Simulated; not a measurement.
Calculated O-17 NMR of the central transition for VPbClO3

Cell: a Materials Project structure (computed, not necessarily an observed phase), taken as it stands.

Space group Pnma (No. 62); a = 10.5704, b = 5.3593, c = 7.3125 Å.

| site | Wyckoff | site symmetry | x | y | z |
| --- | --- | --- | --- | --- | --- |
| V | 4c | .m. | 0.5280 | 0.7500 | 0.9330 |
| Pb | 4c | .m. | 0.6576 | 0.7500 | 0.3894 |
| Cl | 4c | .m. | 0.6052 | 0.2500 | 0.5505 |
| O13 | 8d | 1 | 0.9150 | 0.0080 | 0.6128 |
| O14 | 4c | .m. | 0.3651 | 0.2500 | 0.2303 |

One atom of each set is listed.

Level of theory: DFT, r2SCAN, plane waves and PAW, scalar-relativistic, 500 eV cutoff, Γ-centred 2×4×3 k-points, Fermi–Dirac smearing 0.02 eV.

O-17 has I = 5/2 and Q = -25.58 mb (Pyykkö 2018); at 16.4 T its Larmor frequency is ν₀ = 94.7 MHz. Only the quadrupole interaction is simulated: positions count from each site's isotropic chemical shift, and J coupling is left out, as are shift anisotropy and dipolar coupling, which fast spinning averages.

Problem. What does the O-17 spectrum (fast magic-angle spinning) show for each site?

Solution. 

| site | first shell | C_Q (MHz) | η | P_Q (MHz) | δ_QIS (ppm) | breadth (kHz) |
| --- | --- | --- | --- | --- | --- | --- |
| O13 | 2 V at 1.86–1.94 Å, angle 100°; also 1 Pb at 2.52 Å | 2.75 | 0.07 | 2.75 | -5.05 | 1.05 |
| O14 | 1 V at 1.64 Å; also 1 Pb at 2.79 Å | -0.697 | 0.30 | 0.708 | -0.335 | 0.0728 |

δ_QIS = −(ν_Q²/30ν₀²)[I(I+1) − 3/4](1 + η²/3) × 10⁶ ppm with ν_Q = 3|C_Q|/[2I(2I−1)]; it falls as 1/B₀² in ppm, and the breadth as 1/B₀ in kHz.

At O13 V_zz stands upright on the plane of its two bonds (within 12°). At O14 V_zz points along its bond to V (within 11°).

At this cell the r2SCAN pressure is -6 GPa, so with r2SCAN the cell would shrink if it were relaxed. The entry's cell may itself be off. The largest force is 1.7 eV/Å, so the atoms aren't at the calculated equilibrium and relaxing them would move these values.

The run took 79 s of wall time (79 s of CPU time) and 1.8 GiB at its peak, on 1 thread of Intel Xeon Platinum 8488C (Sapphire Rapids) (x86_64; 4 cores open to the job, memory cap 2.5 GiB, no GPU), a shared host with a load of 0.2 a core.
